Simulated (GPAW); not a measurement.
Runs of GPAW 26.7.0 on ZnO (zincite). The structure is hexagonal, space group P6_3mc (No. 186). Conventional cell: a = 3.249 Å, b = 3.249 Å, c = 5.206 Å, α = 90.00°, β = 90.00°, γ = 120.00°. Around Zn (site symmetry 3m) lie 4 O at 1.97 to 1.98 Å. O (site symmetry 3m) has 4 Zn at 1.97 to 1.98 Å as nearest neighbours. 

| task | level | potentials or basis | cell | optimizer | fmax | max steps | data set | band path | gap on the mesh (eV) | pressure (GPa) | V0 of scaled cells (Å³/atom) | B0 (GPa) | largest force (eV/Å) |
| --- | --- | --- | --- | --- | --- | --- | --- | --- | --- | --- | --- | --- | --- |
| relaxation of cell and atoms | PW91+D4 | PAW data sets generated in the run's folder for this functional, pw | relaxed | BFGS | 0.01 eV/Å | 40 | - | - | 0.79 | 0.0 | - | - | 0.01 |
| equation of state | PBE | JTH PAW 2.0, PBE, pw | as given | - | - | - | O jth, Zn jth | - | - | - | (a) | 130 | - |
| band structure | r4SCAN | GPAW PAW data sets (gpaw-data 1.2.1), pw | as given | - | - | - | - | GMKGALHA,LM,KH | 1.24 | -2.8 | - | - | - |
| equation of state | C09-vdW | GPAW PAW data sets (gpaw-data 1.2.1), pw | as given | - | - | - | - | - | - | - | 12.03 | 140 | - |
| band structure | WC | PAW data sets generated in the run's folder for this functional, pw | as given | - | - | - | - | GMKGALHA,LM,KH | (c) | (b) | - | - | 0.06 |

Alike in all rows: no spin polarisation; k mesh 6 × 6 × 3; cutoff (eV) 800; smearing fermi-dirac 0.05 eV; the mesh is coarse, so values aren't converged.

Estimate the missing entries.

(a) 12.29; (b) -1.9; (c) 0.68.

Caveats: some runs use coarse meshes; the cell was scaled at fixed shape and fractional positions, which overstates the stiffness of a crystal with free parameters, most of all of layers and chains (some runs); the PAW data sets were made with another functional, which shifts forces and pressure a little (some runs); the real-space grid changes only in steps as the cell moves (some runs); the program truncates these outside data sets (some runs); the forces don't sum to zero, a sign of grid noise (some runs).

Wall times with 4 atoms in the input: WC band structure, 2.3 min; C09-vdW equation of state, 3.4 min; PBE equation of state, 3.9 min; r4SCAN band structure, 4.4 min; PW91+D4 cell relaxation, 7 min. They ran on one thread of Arm Neoverse V1 or Arm Neoverse V2. The times give a sense of scale, and aren't a controlled comparison. The hosts were shared, so the times are rough.
